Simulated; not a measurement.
# Calculated core-level photoemission for AlClO

Cell: an entry of the Crystallography Open Database (COD), ions relaxed with PBE at fixed cell, repeated to a supercell; a hole's nearest image is 7.2 Å away.

Space group Pmmn:1 (No. 59); a = 3.6100, b = 3.6200, c = 7.6700 Å.

```
site  Wyckoff  site symmetry       x       y       z
 Al1       2b            mm2  0.0000  0.5000  0.1099
 Cl9       2a            mm2  0.5000  0.5000  0.3162
 O17       2a            mm2  0.5000  0.5000  0.9474
```

One atom of each set is listed; the run and its k-mesh use a cell of 24 atoms with edges of 7.22, 7.24, 7.67 Å.

The numbers come from a DFT calculation (PBE, plane waves and PAW, scalar-relativistic, 420 eV cutoff, Γ-centred 3×3×3 k-points, fixed occupations).

Each value is a total-energy difference between the cell with one core hole and the ground state (ΔSCF), counted from the top of the valence band. The valence electrons get no spin in the cell with the hole, so they can't polarise against the unpaired core electron; that puts absolute values high, by some tenths of an eV and in some cases by about 1 eV. The periodic images are corrected with the calculated ε∞ = 3.48, 2.88, 2.94.

Problem. Give the Al 2p, Cl 2p, O 1s lines of each distinct site.

Solution. 

| line | atom | first shell | E_B (eV) | j = l + ½ / j = l − ½ (eV) |
| --- | --- | --- | --- | --- |
| Al 2p | 1 | 4 O at 1.86–2.19 Å, 2 Cl at 2.40 Å | 73.6 | 73.5 / 73.9 |
| Cl 2p | 9 | 2 Al at 2.40 Å, angle 98° | 197.2 | 196.7 / 198.3 |
| O 1s | 17 | 4 Al at 1.86–2.19 Å | 528.5 | – |

For p, d and f shells E_B is the weighted mean of the two lines, whose splitting comes from the free atom's Dirac orbitals.

The program doubts some values: the hole's higher moments are large; the potential far from the hole hasn't levelled off. Absolute PBE values can be off by an eV or more. Multiplets, satellites and widths aren't calculated.

The cell isn't at the calculated equilibrium (pressure -7 GPa in the ground-state run).

Time and hardware: of two timed runs behind this (inputs of 6 to 24 atoms), the shorter needed 7.3 s of wall time and the longer 75 s, on one thread of Intel Xeon 6975P-C (Granite Rapids). Launch command: `dft run input.yaml --threads 1 --pin off --max-ram 2560MiB --backend cpu --events-out ev --progress --plain --runs-dir out`. The hosts were shared, and the program was a development build.
